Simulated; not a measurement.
## Fe: the effect of functional

Crystal: Fe.

```
CELL_PARAMETERS angstrom
0.02466 1.74032 1.76881
1.76939 0.00758 1.78590
1.79126 1.77927 -0.01429
ATOMIC_POSITIONS crystal
Fe 0.00000 0.00000 0.00000
```

This isn't the form of Fe at room conditions, which is bcc.

The cell isn't the ideal one: cell sheared at random, sigma 0.01, atoms nudged by 0.01 Å.

Alike in all runs:

| Item | Value |
| --- | --- |
| Program | unnamed code |
| Task | projected density of states |
| Potentials or basis | built-in PAW |
| k mesh | 7 × 7 × 7 |
| Occupations | fermi-dirac, width 0.05 eV |
| Spin | collinear spin, ferromagnetic start |
| Starting moments | [3.0] μB |

```csv
functional,cutoff,pressure (GPa),moment (μB)
LDA,420 eV (not typed: the program's choice for these potentials),?,?
PBEsol,420 eV (not typed: the program's choice for these potentials),-18.6,1.28
r2SCAN,500 eV (not typed: the program's choice for these potentials),20.8,2.74
```

Q: What does the run with functional LDA give?

A: Pressure -29.0 GPa; moment 1.08 μB.

Caveats: all runs use coarse meshes; the PAW data sets come from PBE, with cores solved anew for the run's functional, which leaves a small shift of forces and pressure; the density of states is complete only up to the lowest level of the last band computed; the pressure on the cell as given is tens of GPa (some runs); the magnetic or orbital state may not be the lowest (some runs).

Time and hardware: 3 timed runs behind this took 14 to 16 s of wall time each, on 2 threads of Arm Neoverse V1 or Arm Neoverse V2. Launch command: `dft run input.yaml --threads 2 --pin off --max-ram 5632MiB --backend cpu --events-out ev --progress --plain --runs-dir out`. The hosts were shared, so the times are rough. The program was a development build.
